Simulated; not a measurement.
All-electron card of ZrAl

```
CELL_PARAMETERS angstrom
1.68934 -5.44784 0.00000
1.68934 5.44784 0.00000
0.00000 0.00000 4.26311
ATOMIC_POSITIONS crystal
Zr 0.15932 0.84068 0.75000
Zr 0.84068 0.15932 0.25000
Al 0.42872 0.57128 0.75000
Al 0.57128 0.42872 0.25000
```

Atoms are numbered in the order listed.

The cell is the one relaxed in the Materials Project (mp-11233), not relaxed further here; entries there can be hypothetical.

All numbers are computed: DFT, PBE, all-electron LAPW, scalar-relativistic; DFT, PBE, PAW with the program's default frozen-core files, scalar-relativistic.

For LAPW: a Γ-centred 11×11×9 k mesh, Fermi–Dirac smearing of 0.05 eV, basis error target 0.5 meV/atom, no spin polarisation. PAW takes a cutoff of 420 eV at this cell. The runs share mesh, smearing and spin set-up. Values come from LAPW unless marked.

- Pressure at this cell: 6.8 kbar
- Band gap: none: bands cross the Fermi level, a metal
- Stress xx, yy, zz (compression positive): 0.48, 0.66, 0.91 GPa
- Largest force: 0.054 eV/Å on Zr1
- Density of states at the Fermi level (0.2 eV bin): 2.75 states/eV per cell
- Löwdin charges (with 0.15 e of the cell spilling out of the atomic basis, so their sizes and signs hang on that basis): Zr1 0.42, Al3 -0.35 e
- Bader charges (from the PAW run): Zr1 +0.84, Al3 -0.84 e
- Volume per atom: 19.62 Å³

Of two timed runs behind this (inputs of 4 atoms), the shorter took 43 s of wall time and the longer 2 min, on one thread (processor not recorded). The program was a development build.
